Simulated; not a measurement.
ThAs:

```
Th As
1.0
     0.00000    2.98600    2.98600
     2.98600    0.00000    2.98600
     2.98600    2.98600    0.00000
Th As
1 1
Cartesian
  0.0000 0.0000 0.0000
  2.9860 2.9860 2.9860
```

Base run:

```yaml
Program: an electronic-structure code
Functional: LDA
Potentials_or_basis: built-in PAW
Cutoff: 420 eV
Density_cutoff: 1680 eV
k_mesh: 8 × 8 × 8
Occupations: fermi-dirac, width 0.05 eV
Spin: no spin polarisation
```

Its results: band gap on the k mesh none (metal or under the smearing width); pressure -3.2 GPa.

Problem. The run is repeated on the same cell with these changes: functional from LDA to r2SCAN; cutoff from 420 eV to 500 eV; density cutoff from 1680 eV to 2000 eV. What comes out?

Solution. Band gap on the k mesh none (metal or under the smearing width); pressure 2.2 GPa.

Caveats: spin-orbit coupling is left out, which moves the levels of the heavy elements; the PAW data sets come from PBE, with cores solved anew for the run's functional, which leaves a small shift of forces and pressure; the magnetic or orbital state may not be the lowest (some runs).

Not every run made on this cell is shown here.

Wall-clock times with 2 atoms in the input: LDA band structure, 4.7 s; r2SCAN band structure, 6.2 s. They ran on 2 threads of AMD EPYC 7R43 (Zen 3). Each time covers all that its run computed. The hosts were shared with other jobs. The program was a development build.
